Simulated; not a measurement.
## Ca: the effect of target pressure

The system is Ca.

```
CELL_PARAMETERS angstrom
0.00000 2.79420 2.79420
2.79420 0.00000 2.79420
2.79420 2.79420 0.00000
ATOMIC_POSITIONS crystal
Ca 0.00000 0.00000 0.00000
```

Alike in all runs:

- Program: an electronic-structure code
- Task: relaxation of cell and atoms
- Functional: PBE
- Potentials or basis: built-in PAW
- Cutoff: 420 eV (not typed: the program's choice for these potentials)
- k mesh: 8 × 8 × 8
- Occupations: fermi-dirac, width 0.05 eV
- Spin: no spin polarisation

Each run relaxes the cell or the atoms first.

Task: One run gave: relaxed volume 22.06 Å³/atom. Which target pressure did it use?
A. 30 GPa
B. 5 GPa
C. 2 GPa
D. 0 GPa
E. 10 GPa

Result: A.

| target pressure | relaxed volume (Å³/atom) |
| --- | --- |
| 0 GPa | 42.13 |
| 2 GPa | 38.21 |
| 5 GPa | 34.19 |
| 10 GPa | 30.02 |
| 20 GPa | 25.20 |
| 30 GPa | 22.06 |

Caveats: the plane-wave basis is chosen anew once the cell has moved, so the energies of steps on either side of that aren't comparable; the volume moved by over 15 % (some runs).

Timing: 6 timed runs behind this (PBE cell relaxation) took 2.1 to 3.4 s of wall time each (median 3 s), on 2 threads of Arm Neoverse V1. Launch command: `dft run input.yaml --threads 2 --pin off --max-ram 5632MiB --backend cpu --events-out ev --progress --plain --runs-dir out`. The hosts were shared with other jobs. The program was a development build.
